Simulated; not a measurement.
CdS: checking an input

The cell (4 atoms) is CdS as a measured crystal structure (space group P6_3mc). Source: COD entry 9008862; it may be a high-temperature, high-pressure or metastable form.

All numbers below come from DFT, PBE, PAW, plane waves, scalar-relativistic in a development build ahead of 0.2.0.

```yaml
crystal:
  lattice:
    - [4.1347992, 0.0, 0.0]
    - [-2.0673996, 3.58084115, 0.0]
    - [0.0, 0.0, 6.749]
  atoms:
    - { symbol: Cd, position: [0.33333333, 0.66666667, 0.0] }
    - { symbol: Cd, position: [0.66666667, 0.33333333, 0.5] }
    - { symbol: S, position: [0.33333333, 0.66666667, 0.385] }
    - { symbol: S, position: [0.66666667, 0.33333333, 0.885] }
hamiltonian:
  xc: pbe
  pseudopotentials: { kind: paw }
basis:
  ecutwfc: 420
kpoints:
  mp_grid: { grid: [5, 5, 3] }
scf:
  occupations: { method: fermi_dirac, width: 0.05 }
  lower_state_search: "off"
  mixing: { algorithm: pulay2 }
output:
  forces: true
  stress: true
```

Gaps of semilocal functionals run low against measured ones.

Launched as:
```sh
dft run input.yaml --threads 2 --pin off --max-ram 5120MiB --backend cpu --events-out ev --progress --plain --runs-dir out
```

Machine: 2 threads of Arm Neoverse V2, on a shared host.

Task: Does the program run this input?

Result: No, it refuses it: YAML parse error: error: line 21 column 24: unknown variant `pulay2`, expected one of auto, anderson, broyden, msr1 [...]

Task: What has to change?

Result: The fault: unknown mixer pulay2. Name one of the mixers that the message lists, or leave the key out. Without it the same cell converges in 6 iterations, with a gap of 1.22 eV on the k-mesh.
